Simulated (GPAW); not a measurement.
Runs of GPAW 26.7.0 on TaN. The structure is hexagonal, space group P-6m2 (No. 187). Conventional cell: a = 2.938 Å, b = 2.938 Å, c = 2.883 Å, α = 90.00°, β = 90.00°, γ = 120.00°. Ta (site symmetry -6m2) is surrounded by 6 N at 2.23 Å. Around N (site symmetry -6m2) lie 6 Ta at 2.23 Å. 

```csv
task,level,potentials or basis,cell,k mesh,smearing,eigensolver,optimizer,fmax,max steps,convergence,gap on the mesh (eV),pressure (GPa)
single point,PBEsol,"PAW data sets generated in the run's folder for this functional, pw",as given,10 × 10 × 9,gaussian 0.05 eV,-,-,-,-,-,none,-5.0
single point,PBEsol,"PAW data sets generated in the run's folder for this functional, pw",as given,10 × 10 × 9,gaussian 0.02 eV,-,-,-,-,-,none,-5.0
single point,LDA,"the program's PAW data sets (release 1.2.1) made for this functional, pw",as given,10 × 10 × 9,gaussian 0.02 eV,-,-,-,-,-,none,-13.0
relaxation of cell and atoms,BLYP+D4,"PAW data sets generated in the run's folder for this functional, pw",relaxed,10 × 10 × 9,gaussian 0.1 eV,davidson,FIRE,0.05 eV/Å,40,density=1e-05 forces=0.0001,none,0.3
density of states,LDA,"the program's PAW data sets (release 1.2.1) made for this functional, pw",volume scaled by 0.92,11 × 11 × 9,gaussian 0.05 eV,-,-,-,-,-,none,(a)
```

Alike in all rows: no spin polarisation; cutoff (eV) 800.

Question: Fill in the values left out.

Answer: (a) 19.8.

Caveats: the real-space grid changes only in steps as the cell moves (some runs); pairwise dispersion overbinds metals, which lowers pressure and volume (some runs); so large a pressure means that the cell lies far from this level's equilibrium, or that cutoff or potentials fall short (some runs).

A k mesh can miss the band edges, and the runs leave out spin-orbit coupling on Ta.

A gap of «none» marks a metal or a gap under the smearing width.

Time and hardware: 5 timed runs behind this (inputs of 2 atoms) needed 15 to 70 s of wall time each (median 19 s), on one thread of Intel Xeon Platinum 8375C (Ice Lake). Among them: LDA single point, 15 s; PBEsol single point (2 runs), 19 s each; BLYP+D4 cell relaxation, 70 s. This isn't a like-for-like benchmark. The hosts were shared with other jobs, which can slow a run.
